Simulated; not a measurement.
**KNaThF6: field gradients at two levels of theory**

Cell: an entry of the Crystallography Open Database (COD), its atoms then relaxed with PBE in this cell.

```cif
data_KNaThF6
_symmetry_space_group_name_H-M 'P-3'
_symmetry_Int_Tables_number 147
_cell_length_a 6.3073
_cell_length_b 6.3073
_cell_length_c 7.8907
_cell_angle_alpha 90.000
_cell_angle_beta 90.000
_cell_angle_gamma 120.000
loop_
_atom_site_label
_atom_site_type_symbol
_atom_site_symmetry_multiplicity
_atom_site_Wyckoff_symbol
_atom_site_fract_x
_atom_site_fract_y
_atom_site_fract_z
K K 2 d 0.3333 0.6667 0.6090
Na Na 2 c 0.0000 0.0000 0.2347
Th Th 2 d 0.3333 0.6667 0.1237
F7 F 6 g 0.1061 0.3817 0.3253
F13 F 6 g 0.3876 0.3106 0.0983
```

One atom of each set is listed.

First run. Method: Kohn–Sham DFT, PBE, plane waves and PAW, scalar-relativistic, 420 eV cutoff, Γ-centred 4×4×3 k-points, Fermi–Dirac smearing 0.02 eV.

```
site  V_zz (10²¹ V/m²)     η
   K             -0.31  0.00
  Na              1.52  0.00
  Th            -15.15  0.00
  F7              2.30  0.56
 F13              2.92  0.59
```

Second run. The same atoms and settings, except that the functional is r2SCAN and the cutoff is 500 eV.

Question: What does the second run give?

Answer: 

```json
{"site": "K", "V_zz": "-0.25", "η": "0.00", "change of V_zz": "+0.06"}
{"site": "Na", "V_zz": "1.55", "η": "0.00", "change of V_zz": "+0.03"}
{"site": "Th", "V_zz": "-15.60", "η": "0.00", "change of V_zz": "-0.45"}
{"site": "F7", "V_zz": "2.25", "η": "0.56", "change of V_zz": "-0.05"}
{"site": "F13", "V_zz": "2.76", "η": "0.56", "change of V_zz": "-0.16"}
```

The largest change of V_zz is on Th, from -15.15 to -15.60. In per cent, |V_zz| changes by +2 on Na, +3 on Th, -5 to -2 on F (all sites that start above 0.5).

Spin–orbit coupling is left out, which shifts gradients on Th by tens of per cent.

Timing: of two timed runs behind this (inputs of 18 atoms), the shorter took 58 s of wall time and the longer 92 s, on one thread of Arm Neoverse V1. Launch command: `dft run input.yaml --threads 1 --pin off --max-ram 3072MiB --backend cpu --events-out ev --progress --plain --runs-dir out`. The hosts were shared, so the times are rough. The program was a development build.
